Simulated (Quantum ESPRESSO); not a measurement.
Wanted: the native input for a Quantum ESPRESSO 7.5 run.

```yaml
Task: single point
Functional: PBE
Potentials_or_basis: SG15 PBE 1.2
Cutoff: 952 eV
Density_cutoff: 3810 eV
k_mesh: 4 × 4 × 4
Occupations: fermi-dirac, width 0.05 eV
Spin: no spin polarisation
Mixing_beta: 0.5
Most_SCF_iterations: 120
SCF_threshold: 4e-10 Ry
```

Crystal: RbAu.

```
Au Rb
1.0
     4.09800    0.00000    0.00000
     0.00000    4.09800    0.00000
     0.00000    0.00000    4.09800
Au Rb
1 1
Direct
  0.00000 0.00000 0.00000
  0.50000 0.50000 0.50000
```

These files were run (other wordings do the same):

pw.in

```
&CONTROL
  calculation = 'scf'
  prefix = 'pwscf'
  outdir = './tmp'
  pseudo_dir = './pseudo'
  tprnfor = .true.
  tstress = .true.
  disk_io = 'nowf'
/
&SYSTEM
  ibrav = 0
  nat = 2
  ntyp = 2
  ecutwfc = 70
  nbnd = 21
  occupations = 'smearing'
  smearing = 'fd'
  degauss = 0.00367493
/
&ELECTRONS
  conv_thr = 4d-10
  electron_maxstep = 120
  mixing_beta = 0.5
/
ATOMIC_SPECIES
Au   196.9666 Au_ONCV_PBE-1.2.upf
Rb    85.4678 Rb_ONCV_PBE-1.2.upf
CELL_PARAMETERS angstrom
   4.0980000000    0.0000000000    0.0000000000
   0.0000000000    4.0980000000    0.0000000000
   0.0000000000    0.0000000000    4.0980000000
ATOMIC_POSITIONS crystal
Au     0.0000000000    0.0000000000    0.0000000000
Rb     0.5000000000    0.5000000000    0.5000000000
K_POINTS automatic
4 4 4 0 0 0
```

Potentials or basis: SG15 PBE 1.2.

The run is started by

```sh
$ OMP_NUM_THREADS=1 mpirun -n 4 pw.x -nk 2 -in pw.in > pw.out
```

It gave:

```json
{
 "Pressure": "1.2 GPa",
 "Band gap on the k mesh": "0.23 eV, indirect (least direct gap 1.63 eV)"
}
```

Caveat: spin-orbit coupling is left out, which moves the levels of the heavy elements.

It took 3.3 s on 4 MPI ranks on AMD EPYC 9R45 96-Core Processor (Zen 5), on a shared host, peak memory 0.28 GiB a rank.
